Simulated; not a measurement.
**Ta2C: equal strain of all cell vectors**

An exercise on one series of results from a longer session: the logs are not shown, and one member is left open.

Computed with an electronic-structure code (DFT PBE, scalar-relativistic, plane waves, PAW, unless a step's input says otherwise).

2 further runs of the same task are left out: 2 set aside as unsound or not needed.

## The system as given

Symmetry: P-3m1, No. 164, trigonal system. Conventional cell: a = 3.122 Å, b = 3.122 Å, c = 4.962 Å, α = 90.00°, β = 90.00°, γ = 120.00°. Ta (site symmetry 3m) is surrounded by 3 C at 2.20 Å. C (site symmetry -3m) has 6 Ta at 2.20 Å as nearest neighbours.

Coordinates:

```cif
data_structure
_symmetry_space_group_name_H-M 'P-3m1'
_symmetry_Int_Tables_number 164
_cell_length_a 3.1216
_cell_length_b 3.1216
_cell_length_c 4.9616
_cell_angle_alpha 90.000
_cell_angle_beta 90.000
_cell_angle_gamma 120.000
_cell_volume 41.87
loop_
_atom_site_label
_atom_site_type_symbol
_atom_site_symmetry_multiplicity
_atom_site_Wyckoff_symbol
_atom_site_fract_x
_atom_site_fract_y
_atom_site_fract_z
_atom_site_occupancy
Ta1 Ta 2 d 0.33333 0.66667 0.25289 1
C1 C 1 a 0.00000 0.00000 0.00000 1
```

This cell was relaxed beforehand with the same method: volume 13.96 Å³/atom, gap on the mesh none (metal).

The first run:

input.yaml reads:

```yaml
crystal:
  lattice:
    - [3.1216111244, 0.0, 0.0]
    - [-1.5608055622, 2.7033945345, 0.0]
    - [0.0, 0.0, 4.9616082024]
  atoms:
    - { symbol: Ta, position: [0.3333333333, 0.6666666667, 0.2528875996] }
    - { symbol: Ta, position: [0.6666666667, 0.3333333333, 0.7471124004] }
    - { symbol: C, position: [0.0, 0.0, 0.0] }
basis:
  ecutwfc: 420
kpoints:
  mp_grid: { grid: [15, 15, 8] }
hamiltonian:
  xc: pbe
scf:
  occupations: { method: gaussian, width: 0.1 }
output:
  forces: true
  stress: true
  eigenvalues: true
```

Steps of the session up to this table: Zero strain; At -1.0 %; The cell strained by +1.0 %; The cell strained by -2.0 %; Strain +2.0 %; Strain -3.0 %; The cell strained by +3.0 %.

One table of the session follows, with a row left open; its other results are not shown here.

Lengths are those of the vectors of the cell that was run; stresses in GPa:

| strain (%) | ΔE (meV/atom) | a (Å) | b (Å) | c (Å) |
| --- | --- | --- | --- | --- |
| -3.0 | 101.0 | 3.028 | 3.028 | 4.813 |
| -2.0 | ? | ? | ? | ? |
| -1.0 | 10.5 | 3.090 | 3.090 | 4.912 |
| +0.0 | 0.0 | 3.122 | 3.122 | 4.962 |
| +1.0 | 9.7 | 3.153 | 3.153 | 5.011 |
| +2.0 | 37.7 | 3.184 | 3.184 | 5.061 |
| +3.0 | 82.0 | 3.215 | 3.215 | 5.110 |

Q: Estimate the row for strain (%) = -2.0 from the others.

Worked estimate for «ΔE (meV/atom)». A straight line through the neighbours (-3.0, 101.0) and (-1.0, 10.5) gives 101.0 + (10.5 − 101.0) × (-2.0 + 3.0) / (-1.0 + 3.0) = 55.8; a parabola fitted to 3 rows on both sides gives 44.2.

**Answer.** ΔE (meV/atom): 43.4; a (Å): 3.059; b (Å): 3.059; c (Å): 4.862. In «ΔE (meV/atom)» the line misses by +12.4 and the parabola by +0.8.

ΔE is over the unstrained cell. Stress in GPa, positive in compression, on the Cartesian axes of the input. 

Caveats from the session: Warnings in the runs' records: stress scf threshold loose.

Wall time of the runs with 3 atoms in the input: PBE single point, 5.8 s on one thread (processor not recorded); PBE relaxation (6 runs), 6.9 to 8.2 s each on one thread (processor not recorded); PBE cell relaxation, 67 s on one thread of Intel Xeon Platinum 8488C (Sapphire Rapids). Launch command of the longest: `dft run input.yaml --threads 1 --pin off --max-ram 3072MiB --backend cpu --events-out ev --progress --plain --runs-dir out`. The times give a sense of scale, and aren't a controlled comparison. Some hosts were shared, so the times are rough. The program was a development build.
